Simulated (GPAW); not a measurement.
Here is a GPAW 26.7.0 calculation.

Contents of run.py:

```python
from ase.filters import FrechetCellFilter
from ase.io import read, write
from ase.optimize import BFGS
from ase.units import GPa
from gpaw import GPAW, PW, setup_paths

setup_paths.insert(0, '.')

atoms = read('POSCAR')

calc = GPAW(mode=PW(800),
            xc='LDA',
            kpts={'size': (9, 9, 9), 'gamma': True},
            occupations={'name': 'fermi-dirac', 'width': 0.05},
            nbands=12,
            convergence={'density': 1e-05, 'energy': 1e-05},
            maxiter=150,
            txt='gpaw.txt')
atoms.calc = calc
opt = BFGS(FrechetCellFilter(atoms, scalar_pressure=5 * GPa), trajectory='relax.traj', logfile='-')
done = opt.run(fmax=0.05, steps=60)
calc.write('gs.gpw')
write('result.traj', atoms)
print('Converged:', done)
print('Cell:', atoms.cell.cellpar().round(4))
print('Volume:', round(atoms.get_volume(), 4))
print(atoms.get_scaled_positions().round(5))
```

The input POSCAR:

```
Mg
1.0
   -0.0081723000      2.2491726800      2.2513537400
    2.2413763100      0.0302791700      2.2129022700
    2.2783828200      2.2477277200     -0.0067273400
Mg
1
Direct
    0.0000000000      0.0000000000      0.0000000000
```

Potentials or basis: PAW data sets generated in the run's folder for this functional, pw.

The run is started by

```console
$ gpaw-setup -f LDA Mg
$ OMP_NUM_THREADS=1 python run.py
```

Problem. Estimate the relaxed volume.

Solution. 19.60 Å³/atom.

Problem. Predict the space group after relaxing (to 0.05 Å).

Solution. R-3m (No. 166).

Problem. Predict the band gap on the k mesh.

Solution. None (metal or under the smearing width).

Problem. Estimate the relaxed cell.

Solution. a = 3.025 Å, b = 3.018 Å, c = 3.046 Å, α = 59.27°, β = 60.36°, γ = 59.96°.

Final structure:
```yaml
crystal:
  lattice:
    - [-0.00251, 2.13730, 2.14019]
    - [2.14905, 0.01856, 2.11915]
    - [2.17050, 2.13749, -0.00262]
  atoms:
    - { symbol: Mg, position: [0.00000, 0.00000, 0.00000] }
```

Caveat: the real-space grid changes only in steps as the cell moves.

A run of the LDA cell relaxation behind this took 4 min (wall time) on one thread of Arm Neoverse V1. The host was shared, so the time is rough.
